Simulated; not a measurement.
From band curvature to drive current

Plane-wave DFT, PBE, scalar-relativistic PAW potentials, cutoff 420 eV, no spin-orbit coupling; no spin polarisation. Relaxed crystals whose conduction band edge is a single valley at Γ; masses by central differences along the Cartesian axes of the standard setting.

```tsv
crystal	gap (eV)	gap kind	m_x	m_y	m_z (mₑ)
InGaO₃ (P6_3/mmc)	1.34	indirect	0.19	0.19	0.16
AlN (P6_3mc)	4.03	direct	0.296	0.296	0.282
GaN (P6_3mc)	1.71	direct	0.16	0.16	0.144
K₂S (Fm-3m)	2.32	indirect	0.361	0.361	0.361
Si₃N₄ (P6_3/m)	4.25	indirect	1.46	1.46	0.218
```

Q: Take a film 5 nm thick, normal along z, current along x, at 300 K. Work out the injection velocity, the density-of-states capacitance and the confinement shift.

A: For a non-degenerate gas v_T = √(2k_BT/πm_x) = 5.38×10⁶ cm/s ÷ √(m_x/mₑ); one valley with both spins has C_Q = e²√(m_x m_y)/πħ² = 66.9 μF/cm² × √(m_x m_y)/mₑ; hard walls lift the first subband by ħ²π²/(2m_z t²) = 376 meV nm² ÷ (t² m_z/mₑ).
```tsv
crystal	v_T (10⁷ cm/s)	C_Q (μF/cm²)	shift (meV)
InGaO₃ (P6_3/mmc)	1.23	12.7	94
AlN (P6_3mc)	0.99	19.8	53
GaN (P6_3mc)	1.34	10.7	104
K₂S (Fm-3m)	0.90	24.2	42
Si₃N₄ (P6_3/m)	0.45	97.7	69
```

Q: With a gate oxide of 1 nm equivalent thickness (3.45 μF/cm²), which gives the most current per gate overdrive in the ballistic limit?

A: The gate capacitance is the series value C_G = 1/(1/C_ox + 1/C_Q), and the current goes as C_G v_T: GaN (P6_3mc) 1.00, InGaO₃ (P6_3/mmc) 0.95, AlN (P6_3mc) 0.83, K₂S (Fm-3m) 0.77, Si₃N₄ (P6_3/m) 0.42 (relative). For an isotropic mass C_G v_T peaks where C_Q = C_ox, at about 0.05 mₑ. This measure doesn't part those within 10 % of the top value: GaN (P6_3mc), InGaO₃ (P6_3/mmc). C_Q is the degenerate value and v_T the non-degenerate one; at high drain bias only forward-going states fill, which halves C_Q, while degeneracy raises the velocity, so values within about 10 % of each other aren't ranked. Scattering and the charge centroid are left out, and so are side valleys, which confinement lifts less and can make the lowest. Members with gaps over 3 eV here are hard to dope and contact. Compounds of alkali metals are ruled out in practice, since their ions drift in the gate field. Semilocal functionals give gaps too small and so, as a rule, masses too light.

Cost: about 9.1 core-minutes for the runs cited, on Arm Neoverse V2, AMD EPYC 9R45 (Zen 5), Intel Xeon Platinum 8375C (Ice Lake) and other processors (shared hosts).